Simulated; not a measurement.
MgH8C2S2N2O4: Field gradients at the nuclei

The cell is a structure deposited in the COD, ions relaxed with PBE at fixed cell.

Space group P2_1/c (No. 14); a = 7.8690, b = 9.0300, c = 7.4880 Å, β = 113.63°.

| site | Wyckoff | site symmetry | x | y | z |
| --- | --- | --- | --- | --- | --- |
| Mg | 2a | -1 | 0.0000 | 0.0000 | 0.0000 |
| H3 | 4e | 1 | 0.2509 | 0.9428 | 0.8409 |
| H7 | 4e | 1 | 0.8699 | 0.1959 | 0.6803 |
| H11 | 4e | 1 | 0.7886 | 0.0381 | 0.6113 |
| H15 | 4e | 1 | 0.3241 | 0.8792 | 0.0503 |
| C | 4e | 1 | 0.7283 | 0.7102 | 0.8600 |
| S | 4e | 1 | 0.5975 | 0.5614 | 0.8122 |
| N | 4e | 1 | 0.8225 | 0.8165 | 0.8982 |
| O31 | 4e | 1 | 0.2094 | 0.8858 | 0.9299 |
| O35 | 4e | 1 | 0.8832 | 0.0913 | 0.7208 |

One atom of each set is listed.

All values are calculated (DFT, PBE, plane waves and PAW, scalar-relativistic, 420 eV cutoff, Γ-centred 3×2×3 k-points, fixed occupations), not measured.

C_Q = eQV_zz/h, which is 24.18 MHz for Q = 1 b and V_zz = 10²¹ V/m²; η = (V_xx − V_yy)/V_zz.

²⁵Mg: I = 5/2, Q = 199.4 mb; H-2: I = 1, Q = 2.858 mb; S-33: I = 3/2, Q = -69.40 mb; N-14: I = 1, Q = 20.44 mb; ¹⁷O: I = 5/2, Q = -25.58 mb. Q values from Pyykkö, Mol. Phys. 116, 1328 (2018).

Q: Give the quadrupolar parameters of the distinct sites.

A: 

```
site  atoms                                                    first shell  V_xx, V_yy, V_zz (10²¹ V/m²)     η  C_Q (MHz)
  Mg      2                              4 O at 2.09–2.18 Å, 2 N at 2.10 Å            0.054, 1.15, -1.21  0.91      -5.81
  H3      4                                                  1 O at 0.99 Å            -1.44, -1.80, 3.24  0.11      0.224
  H7      4                              1 O at 0.98 Å; also 1 O at 1.90 Å            -1.48, -1.98, 3.46  0.14      0.239
 H11      4                                                  1 O at 0.98 Å            -1.56, -2.06, 3.62  0.14      0.250
 H15      4                                                  1 O at 0.99 Å            -1.54, -1.90, 3.44  0.10      0.238
   C      4  1 N at 1.18 Å, 1 S at 1.64 Å, angle 179°; also 1 Mg at 3.27 Å             1.41, 1.52, -2.93  0.04          –
   S      4                                                  1 C at 1.64 Å          -10.01, -11.69, 21.7  0.08      -36.4
   N      4                      1 C at 1.18 Å, 1 Mg at 2.10 Å, angle 174°             1.59, 2.09, -3.68  0.13      -1.82
 O31      4              2 H at 0.99 Å, 1 Mg at 2.18 Å; also 1 H at 1.90 Å           1.39, 11.45, -12.84  0.78       7.94
 O35      4                                  2 H at 0.98 Å, 1 Mg at 2.09 Å           2.48, 12.42, -14.90  0.67       9.21
```

At H3, H7, H11 and H15 V_zz points along its bond to O (within 2°) in each case. At C V_zz points along the shorter of its two bonds, to N (within 1°). At S V_zz points along its bond to C (within 1°).

C has no stable isotope with a ground-state quadrupole moment in the table, so no C_Q is given.

The lattice is static: at room temperature water may turn and average the couplings of its hydrogen.

The run behind this (38 atoms in its input) needed 16 min (wall time) on one thread of Intel Xeon Platinum 8488C (Sapphire Rapids). The command was `dft run input.yaml --threads 1 --pin off --max-ram 3072MiB --backend cpu --events-out ev --progress --plain --runs-dir out`. The host was shared, so the time is rough. The program was a development build.
